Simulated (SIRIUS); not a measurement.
## Cd2SeS under changes of volume

One of the cells (28.023 Å³/atom); the others are scaled copies at fixed shape and fractional positions:

```
Cd Se S
1.0
     4.29765    0.00000    0.00000
    -2.14883    3.72188    0.00000
     0.00000    0.00000    7.00787
Cd Se S
2 1 1
Direct
  0.33333 0.66667 0.00964
  0.00000 0.00000 0.49023
  0.33333 0.66667 0.62575
  0.00000 0.00000 0.12238
```

The cell comes from a database or a generator and needn't be the stable form of this composition.

```yaml
Program: SIRIUS 7.12.0
Functional: LDA
Potentials_or_basis: all-electron FP-LAPW
Cutoff: 178 eV
Basis: apw+lo standard
k_mesh: 7 × 7 × 4
Occupations: fermi-dirac, width 0.05 eV
Spin: no spin polarisation
```

```csv
volume (Å³/atom),energy over the lowest point (meV/atom),gap on the mesh (eV)
26.342,0.00,0.55
26.902,8.74,0.50
27.463,21.18,0.45
28.023,36.68,0.41
28.584,54.95,0.37
29.144,?,?
```

What does the run at 29.144 Å³/atom give?

Energy over the lowest point 75.58 meV/atom; gap on the mesh 0.33 eV.

Worked out: A Birch-Murnaghan fit of order 3 (a polynomial in V^(-2/3)) to the other rows has no minimum within the range. It gives 75.48 meV/atom at 29.144 Å³/atom, against the run's 75.58. A straight line through the other rows of the gap, of slope -2.21 eV per unit of ln V (its deformation potential), extrapolates to 0.32 eV, against the run's 0.33.

Energies are extrapolated to zero smearing.

Spin-orbit coupling on Cd, Se is left out.

Timing: 6 timed runs behind this (LDA equation of state; inputs of 4 atoms) needed 3.9 to 4.7 min of wall time each (median 4.3 min), on one thread of Arm Neoverse V2. The hosts were shared, so the times are rough.
